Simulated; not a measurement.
# K2Se (Fm-3m): settings compared

One crystal, K2Se, is run at these levels: LDA, PBEsol; tasks: band structure.

Program: an electronic-structure code. These are calculated values, not measurements. Logs are shortened: lines on timing, memory, paths and dates and some standing lists are left out, and cuts for length are marked.

## Step 1: The crystal as given

Symmetry: Fm-3m, No. 225, cubic system. The conventional cell has a = 7.676 Å, b = 7.676 Å, c = 7.676 Å, α = 90.00°, β = 90.00°, γ = 90.00°. Se (site symmetry m-3m) is surrounded by 8 K at 3.32 Å. K (site symmetry -43m) has 4 Se at 3.32 Å as nearest neighbours.

## Step 2: Band structure, LDA

Contents of input.yaml:

```yaml
crystal:
  lattice:
    - [0.0, 3.838, 3.838]
    - [3.838, 0.0, 3.838]
    - [3.838, 3.838, 0.0]
  atoms:
    - { symbol: Se, position: [0.0, 0.0, 0.0] }
    - { symbol: K, position: [0.75, 0.75, 0.75] }
    - { symbol: K, position: [0.25, 0.25, 0.25] }
kpoints:
  mp_grid: { grid: [6, 6, 6] }
  band_path:
    path:
      - [0.0, 0.0, 0.0]
      - [0.5, 0.0, 0.5]
      - [0.5, 0.25, 0.75]
      - [0.375, 0.375, 0.75]
      - [0.0, 0.0, 0.0]
      - [0.5, 0.5, 0.5]
      - [0.625, 0.25, 0.625]
      - [0.5, 0.25, 0.75]
    npoints: 10
scf:
  occupations: { method: fermi_dirac, width: 0.05 }
hamiltonian:
  xc: lda
  pseudopotentials: { kind: all_electron, lapw: { basis_error: 0.002 } }
output:
  forces: true
  stress: true
  eigenvalues: true
```

Potentials or basis: all-electron LAPW, scalar-relativistic.

The run is started by

```
dft run input.yaml --threads 2 --pin off --max-ram 6144MiB --backend cpu --events-out ev --progress --plain --runs-dir out
```

What it wrote:

```text
Warning: RAYON_NUM_THREADS=2 ignored (pool sized by the plan → 2); use --threads N
LAPW: plane waves up to 5.492 Å⁻¹, error target 2.0e-3 eV per atom; small_component_spin mean_spin; K in spheres of 1.673 Å, 9 of its electrons in bands, Dirac shells []; Se in spheres of 1.651 Å, 24 of its electrons in bands, Dirac shells [] (how accurate: hamiltonian.pseudopotentials.lapw.basis_error, Limitations)
Engine: dft, aarch64-unknown-linux-gnu
Pseudopotentials: kind: all_electron
Pseudopotential: Se, LAPW, valence charge 24, lapw/all_electron/scalar/gaussian/Se, Koelling and Harmon's equation, gaussian nucleus
Pseudopotential: K, LAPW, valence charge 9, lapw/all_electron/scalar/gaussian/K, Koelling and Harmon's equation, gaussian nucleus
Functional definition: SPW92
  exchange = slater_x
  correlation = pw_c
Crystal: 3 atoms, lattice volume = 113.069 Å³
Basis set: ecut = 114.90191663763227 eV, 331 PW (Γ), exchange–correlation at level 2
Bands: 26, of which v1, the nominal top of the filled ones, is band 21 counted from 1 (20 counted from 0)
Symmetry: 48 space group operations
Space group: Fm-3m (ITA 225), of the structure as read, at distance tolerance 4.8e-5 Å
k-points: 16 of 216
Non-local potential: Se, projectors of the file, none
Non-local potential: K, projectors of the file, none
Initial density: superposition of atomic densities (chi_scale 0.1, normalization cell, long waves kept (reshape's long-wave potential 0.00 eV rms))
Initial wavefunctions: plane waves of lowest kinetic energy (no species holds an atomic orbital)
Functional: x = slater, c = lda
iter 1 solved again at ethr=5.46e-3 eV; its pass at ethr=1.00e-1 eV (dr2=2.29e0 eV) is discarded
SCF iter   1: F=—  HF=-98730.726801 eV  |F-HF|=—  |Δ(HF+E_count)|=         —  Δρ=2.34e-2  dr2=2.29e0  ethr=5.46e-3  ⟨swp⟩=2.0  Hψ=2743  notcnv=0
preconditioner: auto → none  [insulator: Δε(μ)=3.264 eV  Ē_g=14.207 eV  σ=0.050 eV  W_gap=1.00  n_scr=14 (ndim 8)  ℏωp=15.6 eV  f_vac=0.060  D(μ)=0.00/eV (n_scr^D=0)  ε∞_Penn≈2.2]
iter 2 solved again at ethr=7.23e-5 eV; its pass at ethr=5.46e-3 eV (dr2=3.04e-2 eV) is discarded
SCF iter   2: F=—  HF=-98729.797295 eV  |F-HF|=—  |Δ(HF+E_count)|=   9.30e-1  Δρ=4.83e-3  dr2=3.04e-2  ethr=7.23e-5  ⟨swp⟩=2.0  Hψ=2356  notcnv=0
SCF iter   3: F=—  HF=-98729.685791 eV  |F-HF|=—  |Δ(HF+E_count)|=   1.12e-1  Δρ=3.36e-3  dr2=4.83e-2  ethr=7.23e-5  ⟨swp⟩=3.0  Hψ=1471  notcnv=0
SCF iter   4: F=—  HF=-98729.679532 eV  |F-HF|=—  |Δ(HF+E_count)|=   6.26e-3  Δρ=6.42e-4  dr2=1.40e-3  ethr=7.23e-5  ⟨swp⟩=2.0  Hψ=1353  notcnv=0
SCF iter   5: F=—  HF=-98729.678988 eV  |F-HF|=—  |Δ(HF+E_count)|=   5.45e-4  Δρ=1.20e-4  dr2=2.26e-5  ethr=3.34e-6  ⟨swp⟩=2.4  Hψ=1359  notcnv=0
SCF iter   6: F=—  HF=-98729.678993 eV  |F-HF|=—  |Δ(HF+E_count)|=   5.16e-6  Δρ=3.65e-5  dr2=5.81e-6  ethr=5.38e-8  ⟨swp⟩=3.0  Hψ=1391  notcnv=0
SCF iter   7: F=—  HF=-98729.678992 eV  |F-HF|=—  |Δ(HF+E_count)|=   9.98e-7  Δρ=1.38e-5  dr2=8.29e-7  ethr=1.38e-8  ⟨swp⟩=2.0  Hψ=1344  notcnv=0
SCF iter   8: F=-98729.678991 eV  HF=-98729.678991 eV  |F-HF|=4.07e-10  |Δ(HF+E_count)|=   2.25e-7  Δρ=4.27e-7  dr2=4.42e-10  ethr=1.97e-9  ⟨swp⟩=2.4  Hψ=1351  notcnv=0
SCF 1 converged in 8 iterations: F = -98729.678991 eV  dr2 = 4.42e-10
NSCF: frozen V_eff on 71 k-points
SCF converged after 8 iterations
Free energy (F): -98729.678991 eV
Harris-Foulkes:  -98729.678991 eV  (|F-HF|=4.07e-10)
Internal energy: -98729.678991 eV  (E = F + TS)
E sigma→0 (E₀):  -98729.678991 eV
Fermi energy:    3.944312 eV
--- Per-component energies (eV) ---
  E_band       = -1893.305711
  E_kinetic    = 100470.661806
  E_xc         = -4044.747084
  E_electrostatic = -195155.593713  (all electrons and nuclei)
  E_smearing   = -0.000000  (= −TS)
  E_closure    = 0.000000  (closes the sum)
  E_atoms      = -98719.823208  (free atoms, spherical and without spin; not in F)
  Σ components = -98729.678991   (vs F -98729.678991, Δ=0.00e0)
  Basis errors (estimates in eV, not in F): energy 7.5e-4 per atom: plane waves 6.7e-4 (3.8e-4 summed), levels above the bands 1.6e-49, relativity 1.3e-9, radial functions 8.1e-5, core shells 1.4e-7; eigenvalues (radial functions only) 4.2e-6; not estimated: angular momenta, meshes, grids; target (lapw.basis_error) 2.0e-3; muffin-tin radii K 1.673 Å, Se 1.651 Å
--- Forces (eV/Å), atoms counted from 1 ---
  atom   1  Se    -0.00000000     0.00000000    -0.00000000
  atom   2  K      0.00000000     0.00000000     0.00000000
  atom   3  K      0.00000000     0.00000000     0.00000000
  max |Σ_I F_I| component: 1.04e-17 eV/Å
--- Stress (GPa, compression-positive) ---
       -1.482115       0.000000      -0.000000
        0.000000      -1.482115      -0.000000
       -0.000000      -0.000000      -1.482115
  P = ⅓ Tr σ = -1.4821 GPa (-14.821 kbar)
--- Band table (eV; the first three rows and the last of 16) ---
  k-point 0: bands = ["-201.3640", "-141.3995", "-141.3995", "-141.3995", "-42.1536", "-42.1536", "-42.1536", "-42.1520", "-42.1520", "-26.1173", "-26.0588", "-9.8918", "-9.8918", "-9.8918", "-9.7028", "-9.7028", "-9.7028", "-7.2260", "2.7319", "2.7319", "2.7319", "4.7694", "8.0291", "8.0291", "10.0277", "10.0277"]
  k-point 1: bands = ["-201.3640", "-141.3995", "-141.3995", "-141.3995", "-42.1536", "-42.1536", "-42.1536", "-42.1520", "-42.1520", "-26.1132", "-26.0625", "-9.8873", "-9.8807", "-9.8807", "-9.7394", "-9.7169", "-9.7169", "-7.1796", "2.5003", "2.7586", "2.7586", "5.3533", "8.0434", "8.0434", "9.4068", "9.9649"]
  k-point 2: bands = ["-201.3640", "-141.3995", "-141.3995", "-141.3995", "-42.1536", "-42.1536", "-42.1536", "-42.1520", "-42.1520", "-26.1021", "-26.0729", "-9.8866", "-9.8492", "-9.8492", "-9.7997", "-9.7543", "-9.7543", "-7.0925", "2.2477", "2.8121", "2.8121", "6.3833", "8.1449", "8.1449", "8.2855", "9.7807"]
  k-point 15: bands = ["-201.3640", "-141.3995", "-141.3995", "-141.3995", "-42.1536", "-42.1536", "-42.1536", "-42.1520", "-42.1520", "-26.0919", "-26.0822", "-10.0544", "-9.9546", "-9.8752", "-9.7419", "-9.6675", "-9.6552", "-7.0089", "2.2559", "2.6559", "2.8572", "6.2365", "7.8958", "8.5917", "9.1941", "9.4013"]
```

Wall time 6.1 s (2 threads of Arm Neoverse V1, shared host); peak memory 0.25 GiB.

What came out:

| Quantity | Value |
| --- | --- |
| Free energy | -98729.6790 eV |
| Pressure | -1.5 GPa |
| Band gap on the k mesh | 1.90 eV, indirect (least direct gap 2.04 eV) |
| Band gap along the path | 1.90 eV, indirect (least direct gap 2.04 eV) |

Levels at the corners of the path, in eV from the valence-band top:
```tsv
point	band 17	band 18	band 19	band 20	band 21	band 22	band 23	band 24	band 25	band 26
Γ	-12.58	-10.10	-0.14	-0.14	-0.14	1.90	5.16	5.16	7.15	7.15
X	-12.52	-9.88	-0.81	0.00	0.00	3.19	4.74	6.20	6.33	7.02
W	-12.53	-9.88	-0.42	-0.42	-0.02	3.43	5.34	5.34	6.13	6.80
K	-12.53	-9.89	-0.60	-0.24	0.00	3.44	4.94	5.93	6.21	6.31
Γ	-12.58	-10.10	-0.14	-0.14	-0.14	1.90	5.16	5.16	7.15	7.15
L	-12.67	-9.93	-0.70	-0.04	-0.04	4.27	4.51	5.37	5.37	7.17
U	-12.53	-9.89	-0.60	-0.24	0.00	3.44	4.94	5.93	6.21	6.31
W	-12.53	-9.88	-0.42	-0.42	-0.02	3.43	5.34	5.34	6.13	6.80
```

Expect the measured gap to be larger: semilocal functionals such as LDA lack the derivative discontinuity.

## Step 3: Band structure, PBEsol

input.yaml, as its differences from that of step 2:

```diff
@@ -25,3 +25,3 @@
 hamiltonian:
-  xc: lda
+  xc: pbesol
   pseudopotentials: { kind: all_electron, lapw: { basis_error: 0.002 } }
```

Potentials or basis: all-electron LAPW, scalar-relativistic.

The run is started by

```
dft run input.yaml --threads 2 --pin off --max-ram 6144MiB --backend cpu --events-out ev --progress --plain --runs-dir out
```

What it wrote:

```text
Warning: RAYON_NUM_THREADS=2 ignored (pool sized by the plan → 2); use --threads N
LAPW: plane waves up to 5.502 Å⁻¹, error target 2.0e-3 eV per atom; small_component_spin mean_spin; K in spheres of 1.677 Å, 9 of its electrons in bands, Dirac shells []; Se in spheres of 1.647 Å, 24 of its electrons in bands, Dirac shells [] (how accurate: hamiltonian.pseudopotentials.lapw.basis_error, Limitations)
[... 4 set-up lines as earlier in the session ...]
Functional definition: PBEsol
  exchange = pbesol_x
  correlation = pbesol_c
Crystal: 3 atoms, lattice volume = 113.069 Å³
Basis set: ecut = 115.31525280231855 eV, 331 PW (Γ), exchange–correlation at level 2
Bands: 26, of which v1, the nominal top of the filled ones, is band 21 counted from 1 (20 counted from 0)
[... 2 set-up lines as earlier in the session ...]
k-points: 16 of 216
[... 2 set-up lines as earlier in the session ...]
[... 24 lines left out ...]
  E_band       = -1886.614020
  E_kinetic    = 100588.489578
  E_xc         = -4127.047723
  E_electrostatic = -195271.260393  (all electrons and nuclei)
  E_smearing   = -0.000000  (= −TS)
  E_closure    = 0.000000  (closes the sum)
  E_atoms      = -98800.496897  (free atoms, spherical and without spin; not in F)
  Σ components = -98809.818539   (vs F -98809.818539, Δ=0.00e0)
  Basis errors (estimates in eV, not in F): energy 7.5e-4 per atom: plane waves 6.8e-4 (3.8e-4 summed), levels above the bands 4.6e-50, relativity 2.8e-8, radial functions 6.9e-5, core shells 1.3e-7; eigenvalues (radial functions only) 4.3e-6; not estimated: angular momenta, meshes, grids; target (lapw.basis_error) 2.0e-3; muffin-tin radii K 1.677 Å, Se 1.647 Å
--- Forces (eV/Å), atoms counted from 1 ---
  atom   1  Se    -0.00000000     0.00000000     0.00000000
  atom   2  K     -0.00000000     0.00000000    -0.00000000
  atom   3  K      0.00000000     0.00000000     0.00000000
  max |Σ_I F_I| component: 6.94e-18 eV/Å
--- Stress (GPa, compression-positive) ---
       -0.416932      -0.000000      -0.000000
       -0.000000      -0.416932       0.000000
       -0.000000       0.000000      -0.416932
  P = ⅓ Tr σ = -0.4169 GPa (-4.169 kbar)
--- Band table (eV; the first three rows and the last of 16) ---
  k-point 0: bands = ["-201.7164", "-141.3797", "-141.3797", "-141.3797", "-41.8116", "-41.8116", "-41.8116", "-41.8099", "-41.8099", "-26.0814", "-26.0254", "-9.7255", "-9.7255", "-9.7255", "-9.5429", "-9.5429", "-9.5429", "-6.9660", "2.9326", "2.9326", "2.9326", "5.1268", "8.3530", "8.3530", "10.3752", "10.3752"]
  k-point 1: bands = ["-201.7164", "-141.3797", "-141.3797", "-141.3797", "-41.8116", "-41.8115", "-41.8115", "-41.8099", "-41.8099", "-26.0775", "-26.0290", "-9.7211", "-9.7147", "-9.7147", "-9.5777", "-9.5565", "-9.5565", "-6.9211", "2.7154", "2.9584", "2.9584", "5.6935", "8.3673", "8.3673", "9.7461", "10.2899"]
  k-point 2: bands = ["-201.7164", "-141.3797", "-141.3797", "-141.3797", "-41.8115", "-41.8115", "-41.8115", "-41.8099", "-41.8099", "-26.0669", "-26.0389", "-9.7199", "-9.6843", "-9.6843", "-9.6357", "-9.5926", "-9.5926", "-6.8362", "2.4687", "3.0099", "3.0099", "6.7156", "8.4675", "8.4675", "8.6219", "10.1094"]
  k-point 15: bands = ["-201.7164", "-141.3797", "-141.3797", "-141.3797", "-41.8116", "-41.8115", "-41.8115", "-41.8099", "-41.8099", "-26.0571", "-26.0478", "-9.8815", "-9.7862", "-9.7095", "-9.5807", "-9.5087", "-9.4967", "-6.7539", "2.4761", "2.8607", "3.0527", "6.5340", "8.2478", "8.9410", "9.5256", "9.7607"]
```

bands.tsv:

```text
[... 83 lines left out ...]
3.856030	-205.937719	-145.601072	-145.601072	-145.601072	-46.032908	-46.032907	-46.032903	-46.031254	-46.031245	-30.274557	-30.273151	-14.097469	-14.012731	-13.877178	-13.856828	-13.725844	-13.722740	-10.975017	-1.586844	-1.527840	-1.173688	2.380981	4.282798	4.393472	5.115977	5.767458
3.884970	-205.937719	-145.601072	-145.601072	-145.601072	-46.032904	-46.032904	-46.032896	-46.031247	-46.031241	-30.273852	-30.273852	-14.097602	-14.013123	-13.866987	-13.866987	-13.725153	-13.722973	-10.974888	-1.557431	-1.557431	-1.173910	2.380659	4.337689	4.337689	5.113910	5.806905
```

It took 6.2 s on 2 threads of Arm Neoverse V1, shared host; peak memory 0.25 GiB.

What came out:

```yaml
Free_energy: -98809.8185 eV
Pressure: -0.4 GPa
Band_gap_on_the_k_mesh: 2.06 eV, indirect (least direct gap 2.19 eV)
Band_gap_along_the_path: 2.06 eV, indirect (least direct gap 2.19 eV)
```

Levels at the corners of the path, in eV from the valence-band top:
| point | band 17 | band 18 | band 19 | band 20 | band 21 | band 22 | band 23 | band 24 | band 25 | band 26 |
| --- | --- | --- | --- | --- | --- | --- | --- | --- | --- | --- |
| Γ | -12.61 | -10.04 | -0.14 | -0.14 | -0.14 | 2.06 | 5.28 | 5.28 | 7.31 | 7.31 |
| X | -12.56 | -9.82 | -0.77 | 0.00 | 0.00 | 3.29 | 4.90 | 6.37 | 6.50 | 7.18 |
| W | -12.57 | -9.82 | -0.41 | -0.41 | -0.02 | 3.53 | 5.49 | 5.49 | 6.27 | 6.96 |
| K | -12.57 | -9.83 | -0.58 | -0.23 | 0.00 | 3.54 | 5.10 | 6.09 | 6.35 | 6.46 |
| Γ | -12.61 | -10.04 | -0.14 | -0.14 | -0.14 | 2.06 | 5.28 | 5.28 | 7.31 | 7.31 |
| L | -12.70 | -9.87 | -0.67 | -0.03 | -0.03 | 4.44 | 4.61 | 5.49 | 5.49 | 7.28 |
| U | -12.57 | -9.83 | -0.58 | -0.23 | 0.00 | 3.54 | 5.10 | 6.09 | 6.35 | 6.46 |
| W | -12.57 | -9.82 | -0.41 | -0.41 | -0.02 | 3.53 | 5.49 | 5.49 | 6.27 | 6.96 |
